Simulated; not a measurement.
TiTeSe:

```
Te Se Ti
1.0
     3.68513    0.00000    0.00000
    -1.84256    3.19141    0.00000
     0.00000    0.00000    6.63475
Te Se Ti
1 1 1
Direct
  0.66667 0.33333 0.25167
  0.33333 0.66667 0.76962
  0.00000 0.00000 0.97872
```

The cell comes from a database or a generator and needn't be the stable form of this composition.

Base run:

```yaml
Program: an electronic-structure code
Functional: PBEsol
Potentials_or_basis: built-in PAW
Cutoff: "420 eV (not typed: the program's choice for these potentials)"
k_mesh: 8 × 8 × 4
Occupations: fermi-dirac, width 0.05 eV
Spin: no spin polarisation
Hubbard_terms: Ti d U = 5 eV
```

Its results: band gap on the k mesh 0.08 eV, indirect (least direct gap 0.43 eV); pressure 1.8 GPa; largest force 0.450 eV/Å.

Problem. The run is repeated on the same cell with these changes: hubbard terms from Ti d U = 5 eV to Ti d U = 3 eV. What comes out?

Solution. Band gap on the k mesh none (metal or under the smearing width); pressure -0.5 GPa; largest force 0.170 eV/Å.

Caveats: spin-orbit coupling is left out, which moves the levels of the heavy elements; this functional lacks dispersion, which binds the layers, so the pressure and a relaxed spacing across them are unreliable; the PAW data sets come from PBE, with cores solved anew for the run's functional, which leaves a small shift of forces and pressure; U without spin polarisation on a metal has little footing (some runs).

Timing: two timed runs behind this (PBEsol+U band structure; inputs of 3 atoms) took 15 s of wall time each, on 2 threads of Arm Neoverse V1. Launch command: `dft run input.yaml --threads 2 --pin off --max-ram 5632MiB --backend cpu --events-out ev --progress --plain --runs-dir out`. The hosts were shared, so the times are rough. The program was a development build.
